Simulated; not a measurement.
**ScS under changes of volume**

One of the cells (17.233 Å³/atom); the others are scaled copies at fixed shape and fractional positions:

```xyz
2
Lattice="0.0000 2.5830 2.5830 2.5830 0.0000 2.5830 2.5830 2.5830 0.0000" Properties=species:S:1:pos:R:3 pbc="T T T"
Sc    2.5830    2.5830    2.5830
S     0.0000    0.0000    0.0000
```

| Quantity | Value |
| --- | --- |
| Program | unnamed code |
| Functional | B3LYP5 |
| Potentials or basis | built-in PAW |
| Cutoff | 420 eV (not typed: the program's choice for these potentials) |
| k mesh | 5 × 5 × 5 |
| Occupations | fermi-dirac, width 0.05 eV |
| Spin | no spin polarisation |

| volume (Å³/atom) | energy over the lowest point (meV/atom) | pressure (GPa) |
| --- | --- | --- |
| 16.199 | 80.67 | 14.5 |
| 16.544 | 52.90 | 11.3 |
| 16.889 | ? | ? |
| 17.233 | 16.25 | 5.9 |
| 17.578 | 6.18 | 3.5 |
| 17.923 | 0.91 | 1.4 |
| 18.267 | 0.00 | -0.5 |

What does the run at 16.889 Å³/atom give?

Energy over the lowest point 31.63 meV/atom; pressure 8.5 GPa.

Worked out: A Birch-Murnaghan fit of order 3 (a polynomial in V^(-2/3)) to the other rows has its minimum at 18.17 Å³/atom with B0 = V·E''(V) = 99 GPa and B' = 4.2. It gives 31.62 meV/atom at 16.889 Å³/atom, against the run's 31.63, and -dE/dV = 8.5 GPa, against 8.5.

Energies are extrapolated to zero smearing.

Caveats: all runs use coarse meshes; the PAW data sets come from PBE, with cores solved anew for the run's functional, which leaves a small shift of forces and pressure; the thresholds are loose for stress.

Run times: 7 timed runs behind this (B3LYP5 single point; inputs of 2 atoms) took 10 to 11 s of wall time each (median 10 s), on 2 threads of Arm Neoverse V1. Launch command: `dft run input.yaml --threads 2 --pin off --max-ram 5632MiB --backend cpu --events-out ev --progress --plain --runs-dir out`. The hosts were shared with other jobs. The program was a development build.
